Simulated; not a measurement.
## Zn₂SeS: what symmetry allows forces and stress to be

```
CELL_PARAMETERS angstrom
3.84975 -0.15637 0.00000
-0.15637 3.90788 0.00000
0.00000 0.00000 5.68960
ATOMIC_POSITIONS crystal
Zn 0.50000 0.00000 0.78260
Zn 0.00000 0.50000 0.25182
Se 0.00000 0.00000 0.49043
S 0.50000 0.50000 0.97516
```

Level of theory: DFT PBEsol, scalar-relativistic, plane waves, PAW.

Settings: cutoff 420 eV, Γ-centred mesh 8×8×6 on the computed 4-atom cell, Gaussian smearing of 0.02 eV; no spin polarisation.

This distorted cell has space group P2, with 2 operations.

Task: Without a calculation: in which directions can each atom feel a force?

Result: A force must be left unchanged by every operation that keeps its atom in place, so it lies in the space that those operations leave fixed. Atoms that the group maps onto each other feel forces of one size.
```
atom site symmetry operations at the site equivalent to atom allowed force (Cartesian)
 Zn1              2                       2                   1   along (0.00, 0.00, 1.00)
 Zn2              2                       2                   2   along (0.00, 0.00, 1.00)
 Se3              2                       2                   3   along (0.00, 0.00, 1.00)
  S4              2                       2                   4   along (0.00, 0.00, 1.00)
```

That leaves 4 independent force components of 12, tied by 1 condition that the forces sum to zero, so 3 remain. A relaxation in this cell that keeps the symmetry moves the atoms in these directions alone.

Task: And the stress tensor?

Result: It must be invariant under the point group, which leaves 4 independent components: yz, xz vanish.

Task: Do the computed values obey this?

Result: Yes. Forces (eV/Å):
```
Zn1  0.000  0.000 -1.112
Zn2  0.000  0.000 -0.736
Se3  0.000  0.000  0.510
S4   0.000  0.000  1.337
```

Stress (GPa, compression positive, xx yy zz yz xz xy): -3.18 2.03 -2.79 0.00 0.00 1.27. The program imposes the same operations on density, forces and stress, so this confirms the analysis and is no independent test of the calculation.

Time and hardware: the PBEsol single point behind this (4 atoms in its input) needed 54 s (wall time) on one thread (processor not recorded). Launch command: `dft run input.yaml --threads 1 --pin off --max-ram 1331MiB --backend cpu --events-out ev --progress --plain --runs-dir out`. The program was a development build.
